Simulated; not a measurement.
Crystal: LuN.

```xyz
2
Lattice="0.0000 2.3830 2.3830 2.3830 0.0000 2.3830 2.3830 2.3830 0.0000" Properties=species:S:1:pos:R:3 pbc="T T T"
Lu    0.0000    0.0000    0.0000
N     2.3830    2.3830    2.3830
```

Base run:

```yaml
Program: an electronic-structure code
Functional: PBEsol
Potentials_or_basis: all-electron LAPW, relativistic spinors
Cutoff: 307 eV (chosen from the basis error)
Basis_error_allowed: 0.001 eV/atom
k_mesh: 8 × 8 × 8
Occupations: fermi-dirac, width 0.05 eV
Spin: spin-orbit coupling, no magnetisation
```

Its results: pressure -7.5 GPa.

Q: The run is repeated on the same cell with these changes: potentials or basis from all-electron LAPW, relativistic spinors to all-electron LAPW, scalar-relativistic; spin from spin-orbit coupling, no magnetisation to no spin polarisation. What comes out?

A: Pressure -6.9 GPa.

Caveats: the k mesh is thin for a metal, which can move the energy by tens of meV per atom.

Time and hardware: of two timed runs behind this (inputs of 2 atoms), the shorter took 14 s of wall time and the longer 89 s, on one thread of Intel Xeon Platinum 8259CL (Skylake/Cascade Lake). The hosts were shared, and the program was a development build.
